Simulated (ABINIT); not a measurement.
Runs of ABINIT 10.8.3 (patched build) on NbB2. It takes space group P6/mmm (No. 191, hexagonal). The conventional cell has a = 3.086 Å, b = 3.086 Å, c = 3.306 Å, α = 90.00°, β = 90.00°, γ = 120.00°. Nb (site symmetry 6/mmm) has 12 B at 2.43 Å as nearest neighbours. B (site symmetry -6m2) is surrounded by 3 B at 1.78 Å. 

```tsv
task	level	potentials or basis	k mesh	cutoff (eV)	fine-grid cutoff	dispersion computed by	mesh quality	gap on the mesh (eV)	pressure (GPa)	V0 of scaled cells (Å³/atom)	B0 (GPa)
band structure	BLYP	JTH PAW PBE v2.0	10 × 10 × 8	435	870.764 eV	-	not flagged	none	14.6	-	-
single point	r2SCAN	JTH PAW PBE v2.0	8 × 8 × 6	517	1034.03 eV	-	not flagged	none	4.5	-	-
single point	LDA	JTH PAW LDA v2.0	4 × 4 × 3	408	816.342 eV	-	coarse	none	-	-	-
single point	PBEsol	JTH PAW PBE v2.0	6 × 6 × 5	435	870.764 eV	-	coarse	none	(b)	-	-
equation of state	RPBE+D4	JTH PAW PBE v2.0	10 × 10 × 8	435	870.764 eV	dftd4 4.3.1	not flagged	-	-	(a)	306
equation of state	PBEsol	JTH PAW PBE v2.0	10 × 10 × 8	435	870.764 eV	-	not flagged	-	-	9.11	302
```

Alike in all rows: no spin polarisation; cell as given; smearing fermi-dirac 0.05 eV.

**Question.** Estimate the missing entries.

**Answer.** (a) 8.91; (b) 0.6.

Caveats: some runs use coarse meshes; the PAW data sets were made with another functional, which shifts forces and pressure a little (some runs); the atomic spheres overlap (some runs); pressures at fixed basis lie under the slope of the energies (some runs); the cell was scaled at fixed shape and fractional positions, which overstates the stiffness of a crystal with free parameters, most of all of layers and chains (some runs).

A k mesh can miss the band edges, and the runs leave out spin-orbit coupling on Nb.

A gap of «none» marks a metal or a gap under the smearing width.

Runs at the PBE level aren't shown here.

Wall times with 3 atoms in the input: LDA single point, 3.2 s; PBEsol single point, 13 s; BLYP band structure, 38 s; r2SCAN single point, 47 s; PBEsol equation of state, 2.4 min; RPBE+D4 equation of state, 2.6 min. They ran on one thread of Arm Neoverse V1. Each time covers all that its run computed. The hosts were shared, so the times are rough.
